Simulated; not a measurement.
Input, command and steps of a relaxation.

```yaml
crystal:
  lattice:
    - [3.0636510695, 1.7687997697, 5.5896605197]
    - [-3.0636510695, 1.7687997697, 5.5896605197]
    - [0.0, -3.5375995394, 5.5896605197]
  atoms:
    - { symbol: W, position: [0.0, 0.0, 0.0] }
    - { symbol: Cl, position: [0.3834868872, 0.0837930059, 0.7705838991] }
    - { symbol: Cl, position: [0.7705838991, 0.3834868872, 0.0837930059] }
    - { symbol: Cl, position: [0.0837930059, 0.7705838991, 0.3834868872] }
    - { symbol: Cl, position: [0.6165131128, 0.9162069941, 0.2294161009] }
    - { symbol: Cl, position: [0.2294161009, 0.6165131128, 0.9162069941] }
    - { symbol: Cl, position: [0.9162069941, 0.2294161009, 0.6165131128] }
basis:
  ecutwfc: 500
kpoints:
  mp_grid: { grid: [6, 6, 6] }
hamiltonian:
  xc: r2scan
  dispersion: d3bj
scf:
  occupations: { method: gaussian, width: 0.02 }
output:
  forces: true
  stress: true
  eigenvalues: true
  write_density: true
  write_potential: true
  elf: true
  volumetric_format: npy
relax:
  adjacent_minimum: "off"
  f_tol: 0.02
  max_steps: 50
  cell: { stress_tol: 0.03 }
```

```bash
dft run input.yaml --threads 2 --pin off --max-ram 5120MiB --backend cpu --events-out ev --progress --plain --runs-dir out
```

Method: DFT r2SCAN+D3(BJ), scalar-relativistic, plane waves, PAW.

Of 5 frames 5 are shown, positions in Å and forces in eV/Å; the SCF threshold varies from step to step. Steps run on the plane waves of an earlier cell, with a Pulay correction in the pressure. The basis is chosen afresh for the last frame, the zero of the energies, and can be on the way; energy and pressure step there, also at an unchanged geometry.

```xyz
7
Lattice="3.0637 1.7688 5.5897 -3.0637 1.7688 5.5897 0.0000 -3.5376 5.5897" Properties=species:S:1:pos:R:3:forces:R:3 pbc="T T T" step=1 free_energy_over_end_meV_per_atom=0.85 pressure_GPa=-0.84
W     0.0000    0.0000    0.0000    0.0000    0.0000    0.0000
Cl    0.9182   -1.8995    6.9192   -0.0730   -0.1250   -0.1110
Cl    1.1859    1.7449    6.9192    0.1450    0.0000   -0.1110
Cl   -2.1041    0.1546    6.9192   -0.0720    0.1260   -0.1110
Cl   -0.9182    1.8995    9.8497    0.0730    0.1250    0.1110
Cl   -1.1859   -1.7449    9.8497   -0.1450    0.0000    0.1110
Cl    2.1041   -0.1546    9.8497    0.0720   -0.1260    0.1110
7
Lattice="3.0504 1.7612 5.5750 -3.0504 1.7612 5.5750 0.0000 -3.5223 5.5750" Properties=species:S:1:pos:R:3:forces:R:3 pbc="T T T" step=2 free_energy_over_end_meV_per_atom=0.20 pressure_GPa=0.36
W     0.0000    0.0000    0.0000    0.0000    0.0000    0.0000
Cl    0.9124   -1.8908    6.8932    0.0330    0.0600    0.0760
Cl    1.1813    1.7355    6.8932   -0.0690   -0.0010    0.0760
Cl   -2.0937    0.1552    6.8932    0.0350   -0.0590    0.0760
Cl   -0.9124    1.8908    9.8319   -0.0330   -0.0600   -0.0760
Cl   -1.1813   -1.7355    9.8319    0.0690    0.0010   -0.0760
Cl    2.0937   -0.1552    9.8319   -0.0350    0.0590   -0.0760
7
Lattice="3.0476 1.7596 5.5665 -3.0476 1.7596 5.5665 0.0000 -3.5191 5.5665" Properties=species:S:1:pos:R:3:forces:R:3 pbc="T T T" step=3 free_energy_over_end_meV_per_atom=-0.01 pressure_GPa=0.03
W     0.0000    0.0000    0.0000    0.0000    0.0000    0.0000
Cl    0.9121   -1.8882    6.8929    0.0070    0.0150   -0.0140
Cl    1.1792    1.7340    6.8929   -0.0160   -0.0010   -0.0140
Cl   -2.0913    0.1542    6.8929    0.0090   -0.0140   -0.0140
Cl   -0.9121    1.8882    9.8067   -0.0070   -0.0150    0.0140
Cl   -1.1792   -1.7340    9.8067    0.0160    0.0010    0.0140
Cl    2.0913   -0.1542    9.8067   -0.0090    0.0140    0.0140
7
Lattice="3.0472 1.7593 5.5730 -3.0472 1.7593 5.5730 0.0000 -3.5186 5.5730" Properties=species:S:1:pos:R:3:forces:R:3 pbc="T T T" step=4 free_energy_over_end_meV_per_atom=-0.04 pressure_GPa=-0.01
W     0.0000    0.0000    0.0000    0.0000    0.0000    0.0000
Cl    0.9132   -1.8855    6.8967   -0.0020   -0.0040    0.0000
Cl    1.1763    1.7336    6.8967    0.0040    0.0000    0.0000
Cl   -2.0895    0.1519    6.8967   -0.0020    0.0040    0.0000
Cl   -0.9132    1.8855    9.8223    0.0020    0.0040    0.0000
Cl   -1.1763   -1.7336    9.8223   -0.0040    0.0000    0.0000
Cl    2.0895   -0.1519    9.8223    0.0020   -0.0040    0.0000
7
Lattice="3.0472 1.7593 5.5730 -3.0472 1.7593 5.5730 0.0000 -3.5186 5.5730" Properties=species:S:1:pos:R:3:forces:R:3 pbc="T T T" step=5 free_energy_over_end_meV_per_atom=0.00 pressure_GPa=-0.01
W     0.0000    0.0000    0.0000    0.0000    0.0000    0.0000
Cl    0.9132   -1.8855    6.8967   -0.0020   -0.0040    0.0000
Cl    1.1763    1.7336    6.8967    0.0040    0.0000    0.0000
Cl   -2.0895    0.1519    6.8967   -0.0020    0.0040    0.0000
Cl   -0.9132    1.8855    9.8223    0.0020    0.0040    0.0000
Cl   -1.1763   -1.7336    9.8223   -0.0040    0.0000    0.0000
Cl    2.0895   -0.1519    9.8223    0.0020   -0.0040    0.0000
```

It took 78 s on 2 threads of Arm Neoverse V2, on a shared host, peak memory 1.1 GiB.

Spin–orbit coupling is left out, which can shift energies with elements as heavy as these.

The D3 damping used with r2SCAN was fitted together with a three-body term that is left out here.